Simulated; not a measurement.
# HfS: tests of the settings

This session on HfS sets out to relax the cell with several choices of dispersion correction.

Computed with an electronic-structure code (DFT PBE, scalar-relativistic, plane waves, PAW for the base; runs at other levels say so in their headings and inputs, unless a step's input says otherwise).

1 further run of the same task is left out (set aside as unsound or not needed).

**1. Starting point**

The structure is hexagonal, space group P-6m2 (No. 187). Conventional cell: a = 3.385 Å, b = 3.385 Å, c = 3.429 Å, α = 90.00°, β = 90.00°, γ = 120.00°. Hf (site symmetry -6m2) is surrounded by 6 S at 2.60 Å. S (site symmetry -6m2) has 6 Hf at 2.60 Å as nearest neighbours.

Structure file:

```
CELL_PARAMETERS angstrom
3.38520 0.00000 0.00000
-1.69260 2.93167 0.00000
0.00000 0.00000 3.42924
ATOMIC_POSITIONS crystal
Hf 0.00000 0.00000 0.00000
S 0.66667 0.33333 0.50000
```

The structure comes from the Materials Project (structure only); it is used as listed.

**2. The base input**

Input file input.yaml:

```yaml
crystal:
  lattice:
    - [3.3851959966, 0.0, 0.0]
    - [-1.6925979983, 2.9316657298, 0.0]
    - [0.0, 0.0, 3.42923596]
  atoms:
    - { symbol: Hf, position: [0.0, 0.0, 0.0] }
    - { symbol: S, position: [0.66666667, 0.33333333, 0.5] }
basis:
  ecutwfc: 420
kpoints:
  mp_grid: { grid: [12, 12, 12] }
hamiltonian:
  xc: pbe
scf:
  occupations: { method: gaussian, width: 0.1 }
output:
  forces: true
  stress: true
  eigenvalues: true
  populations: true
  write_density: true
  write_potential: true
  elf: true
  volumetric_format: npy
```

It was run beforehand and gave: -8313.2052 eV/atom at zero smearing, pressure 2.25 GPa, largest force 0.000 eV/Å, no gap on the mesh, in 7 SCF cycles and 9 s.

**3. Relaxing with dispersion correction D3(BJ)**

Input file input.yaml:

```yaml
crystal:
  lattice:
    - [3.3851959966, 0.0, 0.0]
    - [-1.6925979983, 2.9316657298, 0.0]
    - [0.0, 0.0, 3.42923596]
  atoms:
    - { symbol: Hf, position: [0.0, 0.0, 0.0] }
    - { symbol: S, position: [0.6666666667, 0.3333333333, 0.5] }
basis:
  ecutwfc: 420
kpoints:
  mp_grid: { grid: [12, 12, 12] }
hamiltonian:
  xc: pbe
  dispersion: d3bj
scf:
  occupations: { method: gaussian, width: 0.1 }
output:
  forces: true
  stress: true
  eigenvalues: true
relax:
  adjacent_minimum: "off"
  f_tol: 0.01
  max_steps: 60
  cell: { stress_tol: 0.05 }
```

Run with:

```bash
$ dft run input.yaml --threads 1 --pin off --max-ram 2560MiB --backend cpu --events-out ev --progress --plain --runs-dir out
```

The log of the run:

```text
Warning: RAYON_NUM_THREADS=1 ignored (pool sized by the plan → 1); use --threads N
Engine: dft, x86_64-unknown-linux-gnu
Pseudopotentials: kind: paw
Pseudopotential: Hf, paw, valence charge 26, recommended cutoff 420 eV (normal), Hf.paw
Pseudopotential: S, paw, valence charge 6, recommended cutoff 420 eV (normal), S.paw
Functional definition: PBE
  parameter kappa = 0.804
  parameter beta = 0.06672455060314922
  exchange = pbe_x(kappa = kappa, mu = beta*pi^2/3)
  correlation = pbe_c(beta = beta)
Crystal: 2 atoms, lattice volume = 34.033 Å³
Basis set: ecut = 420 eV, 671 PW (Γ), exchange–correlation on 48×48×48 points (8 copies of the dense FFT grid, shifted against one another)
Bands: 20, of which v1, the nominal top of the filled ones, is band 16 counted from 1 (15 counted from 0)
Symmetry: 12 space group operations
Space group: P-6m2 (ITA 187), of the structure as read, at distance tolerance 3.2e-5 Å
k-points: 133 of 1728 (time reversal used)
Non-local potential: Hf, projectors of the file, l = 0: 3, l = 1: 2, l = 2: 2, l = 3: 3
Non-local potential: S, projectors of the file, l = 0: 2, l = 1: 2, l = 2: 2
PAW form: soft (Blöchl's): semilocal exchange-correlation on the pseudo side does not see the compensation charge
PAW one-centre angular grid: Hf, 590 points (default); XC on 64 Gauss nodes
PAW one-centre angular grid: S, 110 points (default); XC on 64 Gauss nodes
Initial density: superposition of atomic densities (neutral atoms: chi_scale 0, normalization atom), corrected by the library's trained network
Initial wavefunctions: pseudopotential atomic-orbital guess
Functional: x = pbe(κ = 0.804, μ = 0.2195149727645171), c = pbe(β = 0.06672455060314922)
SCF iter   1: F=—  HF=-16627.365389 eV  |F-HF|=—  |Δ(HF+E_count)|=         —  Δρ=5.62e-3  dr2=1.28e-2  ethr=1.77e-3  ⟨swp⟩=5.0  Hψ=11464  notcnv=0
preconditioner: auto → none  [metal: Δε(μ)=0.064 eV  Ē_g=17.276 eV  σ=0.100 eV  W_gap=0.34  n_scr=8 (ndim 8)  ℏωp=34.9 eV  f_vac=0.000  D(μ)=0.11/eV (n_scr^D=0)  sad-step TF]
SCF iter   2: F=—  HF=-16627.363300 eV  |F-HF|=—  |Δ(HF+E_count)|=   2.09e-3  Δρ=3.48e-3  dr2=5.25e-3  ethr=4.00e-5  ⟨swp⟩=1.1  Hψ=3739  notcnv=0
SCF iter   3: F=—  HF=-16627.362892 eV  |F-HF|=—  |Δ(HF+E_count)|=   4.08e-4  Δρ=1.55e-3  dr2=1.32e-3  ethr=1.64e-5  ⟨swp⟩=2.0  Hψ=4593  notcnv=0
SCF iter   4: F=—  HF=-16627.362118 eV  |F-HF|=—  |Δ(HF+E_count)|=   7.74e-4  Δρ=2.67e-4  dr2=1.13e-5  ethr=4.13e-6  ⟨swp⟩=2.0  Hψ=4768  notcnv=0
SCF iter   5: F=—  HF=-16627.362162 eV  |F-HF|=—  |Δ(HF+E_count)|=   4.34e-5  Δρ=5.03e-5  dr2=1.10e-6  ethr=3.54e-8  ⟨swp⟩=2.0  Hψ=4789  notcnv=0
SCF iter   6: F=—  HF=-16627.362161 eV  |F-HF|=—  |Δ(HF+E_count)|=   6.58e-7  Δρ=3.40e-5  dr2=5.44e-7  ethr=3.44e-9  ⟨swp⟩=2.0  Hψ=4791  notcnv=0
SCF iter   7: F=-16627.362161 eV  HF=-16627.362161 eV  |F-HF|=7.47e-9  |Δ(HF+E_count)|=   1.99e-7  Δρ=5.54e-6  dr2=6.29e-9  ethr=3.13e-10  ⟨swp⟩=3.1  Hψ=11452  notcnv=0
SCF 1 converged in 7 iterations: F = -16627.362161 eV  dr2 = 6.29e-9
relax step   1: F+E_penalty+E_count = -16627.36216086 eV  Δ(F+E_penalty+E_count) = +0.000e0 eV  max|allowed force component| = 4.395e-17 eV/Å  Δτ_max = 0.0000 Å  P = -2.387 GPa  Ω = 34.033 Å³  (7 SCF iters, dr2 threshold 1.00e-7 eV, accepted)
Crystal: 2 atoms, lattice volume = 32.996 Å³
Basis set: ecut = 420 eV, 635 PW (Γ), exchange–correlation on 48×48×48 points (8 copies of the dense FFT grid, shifted against one another)
Initial density: handed on by an earlier stage of this run
Initial wavefunctions: those handed on with the density
iter 1 solved again at ethr=9.42e-6 eV; its pass at ethr=3.10e-3 eV (dr2=3.02e-3 eV) is discarded
SCF iter   1: F=—  HF=-16627.362275 eV  |F-HF|=—  |Δ(HF+E_count)|=         —  Δρ=2.33e-3  dr2=3.07e-3  ethr=9.42e-6  ⟨swp⟩=1.1  Hψ=14897  notcnv=0
preconditioner: auto → none  [metal: Δε(μ)=0.100 eV  Ē_g=17.373 eV  σ=0.100 eV  W_gap=0.43  n_scr=8 (ndim 8)  ℏωp=35.4 eV  f_vac=0.000  D(μ)=0.14/eV (n_scr^D=0)]
SCF iter   2: F=—  HF=-16627.361218 eV  |F-HF|=—  |Δ(HF+E_count)|=   1.06e-3  Δρ=9.19e-4  dr2=2.33e-4  ethr=9.42e-6  ⟨swp⟩=2.0  Hψ=4242  notcnv=0
SCF iter   3: F=—  HF=-16627.361167 eV  |F-HF|=—  |Δ(HF+E_count)|=   5.14e-5  Δρ=3.60e-4  dr2=3.93e-5  ethr=7.27e-7  ⟨swp⟩=2.0  Hψ=4602  notcnv=0
SCF iter   4: F=—  HF=-16627.361205 eV  |F-HF|=—  |Δ(HF+E_count)|=   3.80e-5  Δρ=1.34e-4  dr2=2.43e-6  ethr=1.23e-7  ⟨swp⟩=2.0  Hψ=4160  notcnv=0
SCF iter   5: F=—  HF=-16627.361206 eV  |F-HF|=—  |Δ(HF+E_count)|=   1.29e-6  Δρ=5.02e-5  dr2=4.02e-7  ethr=7.58e-9  ⟨swp⟩=2.0  Hψ=4790  notcnv=0
SCF iter   6: F=-16627.361206 eV  HF=-16627.361206 eV  |F-HF|=7.76e-9  |Δ(HF+E_count)|=   2.98e-8  Δρ=9.23e-6  dr2=1.08e-8  ethr=6.25e-10  ⟨swp⟩=4.8  Hψ=10903  notcnv=0
SCF 2 converged in 6 iterations: F = -16627.361206 eV  dr2 = 1.08e-8
relax step   2: F+E_penalty+E_count = -16627.36120604 eV  Δ(F+E_penalty+E_count) = +9.548e-4 eV  max|allowed force component| = 1.168e-16 eV/Å  Δτ_max = 0.0000 Å  P = +2.291 GPa  Ω = 32.996 Å³  energy of the carried Pulay correction = +2.372e-4 eV  (6 SCF iters, dr2 threshold 2.00e-7 eV, rejected (line search))
Crystal: 2 atoms, lattice volume = 33.524 Å³
Basis set: ecut = 420 eV, 647 PW (Γ), exchange–correlation on 48×48×48 points (8 copies of the dense FFT grid, shifted against one another)
iter 1 solved again at ethr=3.17e-6 eV; its pass at ethr=3.10e-3 eV (dr2=1.01e-3 eV) is discarded
SCF iter   1: F=—  HF=-16627.367036 eV  |F-HF|=—  |Δ(HF+E_count)|=         —  Δρ=1.37e-3  dr2=1.01e-3  ethr=3.17e-6  ⟨swp⟩=1.2  Hψ=14438  notcnv=0
preconditioner: auto → none  [metal: Δε(μ)=0.084 eV  Ē_g=17.347 eV  σ=0.100 eV  W_gap=0.42  n_scr=8 (ndim 8)  ℏωp=35.1 eV  f_vac=0.000  D(μ)=0.11/eV (n_scr^D=0)]
SCF iter   2: F=—  HF=-16627.366679 eV  |F-HF|=—  |Δ(HF+E_count)|=   3.56e-4  Δρ=5.14e-4  dr2=6.78e-5  ethr=3.17e-6  ⟨swp⟩=2.0  Hψ=4243  notcnv=0
SCF iter   3: F=—  HF=-16627.366703 eV  |F-HF|=—  |Δ(HF+E_count)|=   2.41e-5  Δρ=2.05e-4  dr2=1.29e-5  ethr=2.12e-7  ⟨swp⟩=2.0  Hψ=4438  notcnv=0
SCF iter   4: F=—  HF=-16627.366699 eV  |F-HF|=—  |Δ(HF+E_count)|=   4.43e-6  Δρ=8.10e-5  dr2=8.42e-7  ethr=4.04e-8  ⟨swp⟩=2.0  Hψ=4176  notcnv=0
SCF iter   5: F=—  HF=-16627.366702 eV  |F-HF|=—  |Δ(HF+E_count)|=   3.26e-6  Δρ=2.76e-5  dr2=1.27e-7  ethr=2.63e-9  ⟨swp⟩=2.0  Hψ=4789  notcnv=0
SCF iter   6: F=—  HF=-16627.366702 eV  |F-HF|=—  |Δ(HF+E_count)|=   3.40e-8  Δρ=4.95e-6  dr2=3.11e-9  ethr=3.97e-10  ⟨swp⟩=2.0  Hψ=4670  notcnv=0
SCF iter   7: F=—  HF=-16627.366702 eV  |F-HF|=—  |Δ(HF+E_count)|=   1.09e-9  Δρ=7.06e-7  dr2=7.07e-11  ethr=9.72e-12  ⟨swp⟩=2.0  Hψ=4226  notcnv=0
SCF iter   8: F=-16627.366702 eV  HF=-16627.366702 eV  |F-HF|=3.64e-12  |Δ(HF+E_count)|=  1.82e-11  Δρ=8.61e-8  dr2=9.01e-13  ethr=1.00e-12  ⟨swp⟩=5.2  Hψ=11729  notcnv=0
SCF 3 converged in 8 iterations: F = -16627.366702 eV  dr2 = 9.01e-13
relax step   3: F+E_penalty+E_count = -16627.36670227 eV  Δ(F+E_penalty+E_count) = -4.541e-3 eV  max|allowed force component| = 1.156e-17 eV/Å  Δτ_max = 0.0000 Å  P = -0.148 GPa  Ω = 33.524 Å³  energy of the carried Pulay correction = +1.159e-4 eV  (8 SCF iters, accepted)
Crystal: 2 atoms, lattice volume = 33.498 Å³
iter 1 solved again at ethr=6.37e-9 eV; its pass at ethr=3.10e-3 eV (dr2=2.04e-6 eV) is discarded
SCF iter   1: F=—  HF=-16627.366693 eV  |F-HF|=—  |Δ(HF+E_count)|=         —  Δρ=6.47e-5  dr2=1.81e-6  ethr=6.37e-9  ⟨swp⟩=2.0  Hψ=14137  notcnv=0
preconditioner: auto → none  [metal: Δε(μ)=0.091 eV  Ē_g=17.346 eV  σ=0.100 eV  W_gap=0.45  n_scr=8 (ndim 8)  ℏωp=35.1 eV  f_vac=0.000  D(μ)=0.11/eV (n_scr^D=0)]
SCF iter   2: F=—  HF=-16627.366728 eV  |F-HF|=—  |Δ(HF+E_count)|=   3.53e-5  Δρ=2.47e-5  dr2=1.73e-7  ethr=5.65e-9  ⟨swp⟩=2.0  Hψ=3923  notcnv=0
SCF iter   3: F=-16627.366728 eV  HF=-16627.366728 eV  |F-HF|=3.04e-8  |Δ(HF+E_count)|=   4.95e-8  Δρ=9.30e-6  dr2=3.50e-8  ethr=4.78e-10  ⟨swp⟩=4.1  Hψ=9677  notcnv=0
SCF 4 converged in 3 iterations: F = -16627.366728 eV  dr2 = 3.50e-8
relax step   4: F+E_penalty+E_count = -16627.36672828 eV  Δ(F+E_penalty+E_count) = -2.601e-5 eV  max|allowed force component| = 3.469e-17 eV/Å  Δτ_max = 0.0000 Å  P = -0.018 GPa  Ω = 33.498 Å³  energy of the carried Pulay correction = +1.219e-4 eV  (3 SCF iters, dr2 threshold 1.53e-7 eV, accepted)
Crystal: 2 atoms, lattice volume = 33.496 Å³
iter 1 solved again at ethr=1.80e-9 eV; its pass at ethr=3.10e-3 eV (dr2=5.75e-7 eV) is discarded
SCF iter   1: F=—  HF=-16627.366695 eV  |F-HF|=—  |Δ(HF+E_count)|=         —  Δρ=3.90e-5  dr2=5.94e-7  ethr=1.80e-9  ⟨swp⟩=2.1  Hψ=13977  notcnv=0
preconditioner: auto → none  [metal: Δε(μ)=0.090 eV  Ē_g=17.346 eV  σ=0.100 eV  W_gap=0.45  n_scr=8 (ndim 8)  ℏωp=35.1 eV  f_vac=0.000  D(μ)=0.11/eV (n_scr^D=0)]
SCF iter   2: F=—  HF=-16627.366731 eV  |F-HF|=—  |Δ(HF+E_count)|=   3.56e-5  Δρ=1.48e-5  dr2=4.47e-8  ethr=1.80e-9  ⟨swp⟩=2.6  Hψ=4545  notcnv=0
SCF iter   3: F=—  HF=-16627.366731 eV  |F-HF|=—  |Δ(HF+E_count)|=   6.82e-9  Δρ=6.15e-6  dr2=1.22e-8  ethr=2.63e-11  ⟨swp⟩=5.0  Hψ=10365  notcnv=0
SCF iter   4: F=-16627.366731 eV  HF=-16627.366731 eV  |F-HF|=3.27e-10  |Δ(HF+E_count)|=   4.47e-9  Δρ=2.59e-6  dr2=6.01e-10  ethr=2.63e-11  ⟨swp⟩=4.1  Hψ=9374  notcnv=0
SCF 5 converged in 4 iterations: F = -16627.366731 eV  dr2 = 6.01e-10
relax step   5: F+E_penalty+E_count = -16627.36673063 eV  Δ(F+E_penalty+E_count) = -2.352e-6 eV  max|allowed force component| = 6.476e-17 eV/Å  Δτ_max = 0.0000 Å  P = +0.000 GPa  Ω = 33.496 Å³  energy of the carried Pulay correction = +1.226e-4 eV  (4 SCF iters, dr2 threshold 8.42e-9 eV, accepted)
Initial wavefunctions: pseudopotential atomic-orbital guess (no wavefunctions were taken with the density)
iter 1 solved again at ethr=1.89e-8 eV; its pass at ethr=3.10e-3 eV (dr2=6.04e-6 eV) is discarded
SCF iter   1: F=—  HF=-16627.366571 eV  |F-HF|=—  |Δ(HF+E_count)|=         —  Δρ=1.86e-5  dr2=1.55e-8  ethr=1.89e-8  ⟨swp⟩=3.2  Hψ=19608  notcnv=0
SCF iter   2: F=—  HF=-16627.366607 eV  |F-HF|=—  |Δ(HF+E_count)|=   3.61e-5  Δρ=1.26e-5  dr2=2.58e-8  ethr=4.84e-11  ⟨swp⟩=3.1  Hψ=5676  notcnv=0
SCF iter   3: F=—  HF=-16627.366607 eV  |F-HF|=—  |Δ(HF+E_count)|=   5.30e-9  Δρ=5.93e-6  dr2=2.58e-9  ethr=4.84e-11  ⟨swp⟩=2.0  Hψ=4795  notcnv=0
SCF iter   4: F=—  HF=-16627.366607 eV  |F-HF|=—  |Δ(HF+E_count)|=   2.95e-9  Δρ=2.44e-6  dr2=5.18e-10  ethr=8.06e-12  ⟨swp⟩=2.0  Hψ=4257  notcnv=0
SCF iter   5: F=—  HF=-16627.366607 eV  |F-HF|=—  |Δ(HF+E_count)|=  6.04e-10  Δρ=6.88e-7  dr2=2.72e-11  ethr=1.62e-12  ⟨swp⟩=2.4  Hψ=4432  notcnv=0
SCF iter   6: F=-16627.366607 eV  HF=-16627.366607 eV  |F-HF|=7.28e-12  |Δ(HF+E_count)|=  6.91e-11  Δρ=7.28e-8  dr2=3.82e-13  ethr=1.00e-12  ⟨swp⟩=5.0  Hψ=11606  notcnv=0
SCF 6 converged in 6 iterations: F = -16627.366607 eV  dr2 = 3.82e-13
relax step   6: F+E_penalty+E_count = -16627.36660674 eV  Δ(F+E_penalty+E_count) = +1.239e-4 eV  max|allowed force component| = 6.476e-17 eV/Å  Δτ_max = 0.0000 Å  P = +0.000 GPa  Ω = 33.496 Å³  stress off target by 4.68e-4 GPa  SCF on the basis re-selected at this cell (its energy is not comparable with the rows above)  (6 SCF iters)
basis re-selected at this cell: Δ(F+E_penalty+E_count) = +1.239e-4 eV, ΔP = +0.000 GPa vs the last step (what re-selecting the basis moved, of the pressure what is left beyond the Pulay correction that the steps carried, after the strain that the cell walked since its last selection, with what the two solves' SCF thresholds leave and, on support functions, any second-order correction that the steps lacked; it is no measure of the basis error at this ecutwfc). This SCF's stress stands 4.68e-4 GPa from its target on what of the cell is left free (relax.cell.stress_tol is 5.00e-2 GPa) and its largest allowed force component is 6.48e-17 eV/Å (relax.f_tol is 1.00e-2 eV/Å): within both
SCF converged after 6 iterations
Free energy (F): -16627.366607 eV
Harris-Foulkes:  -16627.366607 eV  (|F-HF|=7.28e-12)
Internal energy: -16627.366059 eV  (E = F + TS)
E sigma→0 (E₀):  -16627.366333 eV
Entropy (-TS):   -0.000547 eV (-0.274 meV/atom)
Fermi energy:    18.976435 eV
--- Per-component energies (eV) ---
  E_band       = 51.728336
  E_kinetic    = 535.570161
  E_local      = -5624.966820  (includes V_loc(G=0)·N_el)
  E_nonlocal   = -1216.509160
  E_hartree    = 2647.493832
  E_xc         = -399.410601
  E_vxc        = -356.981592  (∫ρ·V_xc dr)
  E_paw        = -7527.381373  (= ΣΔE_a)
  E_vpaw       = 1419.628086  (= ΣTr[D̂ρ^β])
  E_aug_tail   = 0.000000  (compensation charges beyond the density's cutoff)
  E_ewald      = -5041.194659
  E_disp       = -0.967440  (pairwise vdW)
  E_smearing   = -0.000547  (= −TS)
  E_closure    = -0.000000  (closes the sum)
  Σ components = -16627.366607   (vs F -16627.366607, Δ=0.00e0)
--- Forces (eV/Å), atoms counted from 1 ---
  atom   1  Hf    -0.00000000    -0.00000000    -0.00000000
  atom   2  S     -0.00000000    -0.00000000    -0.00000000
  max |Σ_I F_I| component: 2.41e-16 eV/Å
--- Stress (GPa, compression-positive) ---
        0.000468       0.000000       0.000000
        0.000000       0.000468      -0.000000
        0.000000      -0.000000      -0.000074
  P = ⅓ Tr σ = 0.0003 GPa (0.003 kbar)
--- Band table (eV; the first three rows and the last of 133) ---
  k-point 0: bands = ["-43.5905", "-12.3686", "-12.0953", "-12.0953", "2.5286", "6.4366", "6.4400", "6.4400", "6.4420", "6.4420", "6.4796", "6.5255", "14.9533", "14.9533", "15.1007", "15.7607", "20.6947", "21.5794", "21.5794", "21.9587"]
  k-point 1: bands = ["-43.5899", "-12.3888", "-12.0937", "-12.0937", "2.6157", "6.4349", "6.4390", "6.4390", "6.4434", "6.4434", "6.4794", "6.5255", "14.2368", "14.9884", "14.9884", "16.5438", "20.7966", "20.7966", "20.9020", "22.6581"]
  k-point 2: bands = ["-43.5884", "-12.4438", "-12.0893", "-12.0893", "2.8638", "6.4308", "6.4361", "6.4361", "6.4473", "6.4473", "6.4786", "6.5255", "13.0788", "15.0836", "15.0836", "17.5421", "19.9798", "19.9798", "21.4311", "22.9844"]
  k-point 132: bands = ["-43.5606", "-12.5362", "-12.3580", "-12.3205", "4.3840", "6.4439", "6.4470", "6.4503", "6.4507", "6.4794", "6.5095", "6.5395", "11.5927", "12.3617", "13.7998", "18.6187", "21.5253", "22.9717", "23.1956", "24.7275"]
--- Relaxed structure (5 steps of the walk, 4 accepted, 1 SCFs on fresh bases) ---
  F+E_penalty+E_count = -16627.36660674 eV   max|allowed force component| = 6.476e-17 eV/Å   (the final SCF, on the basis selected at the relaxed cell)
  cell:  # Å, volume = 33.4958 Å³
    - [3.3594003725894632, -2.1459576571715488e-33, 4.023670607196654e-34]
    - [-1.6797001862947316, 2.9093260641453838, -4.460373417483298e-19]
    - [4.076016854373606e-34, -5.217400047579079e-19, 3.4271706770142303]
  atoms:
    - { symbol: Hf, position: [-3.7007434155248937e-17, -2.759150091411058e-33, -2.784702701216292e-34] }
    - { symbol: S, position: [0.6666666666666666, 0.3333333333333333, 0.5000000000000001] }
```

Run time: 50 s. Hardware: 1 thread of Intel Xeon at 2.70GHz, shared host; peak memory 0.43 GiB.

Relaxation path:

| step | E - E(step 1) (eV/cell) | largest force component (eV/Å) | pressure (GPa) | volume (Å³) |
| --- | --- | --- | --- | --- |
| 1 | 0.0000 | 0.0000 | -2.39 | 34.03 |
| 2 | 0.0010 | 0.0000 | 2.29 | 33.00 |
| 3 | -0.0045 | 0.0000 | -0.15 | 33.52 |
| 4 | -0.0046 | 0.0000 | -0.02 | 33.50 |
| 5 | -0.0046 | 0.0000 | 0.00 | 33.50 |
| 6 | -0.0044 | 0.0000 | 0.00 | 33.50 |

Step 1 is the start. Step 6 repeats the geometry before it on a plane-wave basis chosen anew for that cell, so its energy need not be comparable with the rows above. Step 2 was tried and not accepted.

|  | before | after | change |
| --- | --- | --- | --- |
| a (Å) | 3.385 | 3.359 | -0.8 % |
| b (Å) | 3.385 | 3.359 | -0.8 % |
| c (Å) | 3.429 | 3.427 | -0.1 % |
| volume (Å³/atom) | 17.02 | 16.75 | -1.6 % |
| shortest distance (Å) | 2.600 | 2.588 | -0.5 % |
| space group (0.01 Å) | P-6m2 | P-6m2 | same |

The run keeps the 12 symmetry operations of the start, so it could not have lowered the symmetry.

This run gives -8313.6832 eV/atom at zero smearing, volume 16.75 Å³/atom and no gap on the mesh.

(Continued in part 2 of 3.)
